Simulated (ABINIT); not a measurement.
Runs of ABINIT 10.8.3 (patched build) on TaC. The structure is cubic, space group Fm-3m (No. 225). Conventional cell: a = 4.446 Å, b = 4.446 Å, c = 4.446 Å, α = 90.00°, β = 90.00°, γ = 90.00°. Ta (site symmetry m-3m) has 6 C at 2.22 Å as nearest neighbours. C (site symmetry m-3m) has 6 Ta at 2.22 Å as nearest neighbours. 

```tsv
task	level	potentials or basis	spin	k mesh	cutoff (eV)	fine-grid cutoff	dispersion computed by	mesh quality	gap on the mesh (eV)	pressure (GPa)	V0 of scaled cells (Å³/atom)	B0 (GPa)
equation of state	HCTH407	JTH PAW PBE v2.0	off	10 × 10 × 10	544	1088.46 eV	-	not flagged	-	-	10.83	329
band structure	PBEsol	PseudoDojo NC SR PBEsol v0.4.1 standard	off	10 × 10 × 10	1116	-	-	not flagged	none	-1.6	-	-
equation of state	PBEsol	JTH PAW PBE v2.0	off	10 × 10 × 10	707	1306.15 eV	-	not flagged	-	-	10.95	344
band structure	PW91	JTH PAW PBE v2.0	SOC, no magnetisation	10 × 10 × 10	544	1088.46 eV	-	not flagged	none	6.9	-	-
band structure	LDA	JTH PAW LDA v2.0	SOC, no magnetisation	10 × 10 × 10	544	1088.46 eV	-	not flagged	none	-8.0	-	-
band structure	LDA	PseudoDojo NC SR LDA v0.4.1 standard	off	10 × 10 × 10	1116	-	-	not flagged	none	-9.3	-	-
band structure	BLYP	JTH PAW PBE v2.0	SOC, no magnetisation	10 × 10 × 10	544	1088.46 eV	-	not flagged	none	17.3	-	-
equation of state	RPBE+D3	JTH PAW PBE v2.0	off	10 × 10 × 10	544	1088.46 eV	simple-dftd3 1.7.0	not flagged	-	-	11.05	329
single point	r2SCAN	JTH PAW PBE v2.0	off	4 × 4 × 4	653	1251.72 eV	-	coarse	none	6.9	-	-
band structure	BP86	JTH PAW PBE v2.0	off	10 × 10 × 10	544	1088.46 eV	-	not flagged	none	7.9	-	-
equation of state	AM05	JTH PAW PBE v2.0	off	10 × 10 × 10	544	1088.46 eV	-	not flagged	-	-	10.90	(a)
band structure	PW91	JTH PAW PBE v2.0	off	10 × 10 × 10	544	1088.46 eV	-	not flagged	none	(b)	-	-
```

Alike in all rows: cell as given; smearing fermi-dirac 0.05 eV.

Q: Estimate the missing entries.

A: (a) 347; (b) 6.6.

Caveats: some runs use coarse meshes; the PAW data sets were made with another functional, which shifts forces and pressure a little (some runs); pressures at fixed basis lie under the slope of the energies (some runs); spin-orbit coupling is left out, which moves the levels of the heavy elements (some runs); so large a pressure means that the cell lies far from this level's equilibrium, or that cutoff or potentials fall short (some runs); the potentials were made for another functional, which shifts forces and pressure (some runs).

A k mesh can miss the band edges, and rows without SOC leave out spin-orbit coupling on Ta.

A gap of «none» marks a metal or a gap under the smearing width.

Runs at the PBE level aren't shown here.

Timing: 12 timed runs behind this (inputs of 2 atoms) took 30 s to 2.9 min of wall time each (median 1.8 min), on one thread of Arm Neoverse V1. For example: r2SCAN single point, 30 s; PW91 band structure, 41 s; LDA band structure, 95 s; RPBE+D3 equation of state, 2.1 min; LDA band structure with spin-orbit coupling, 2.5 min; PW91 band structure with spin-orbit coupling, 2.9 min. Launch command of the longest: `abinit run.abi > log 2>&1`. Each time covers all that its run computed. The hosts were shared with other jobs, which can slow a run.
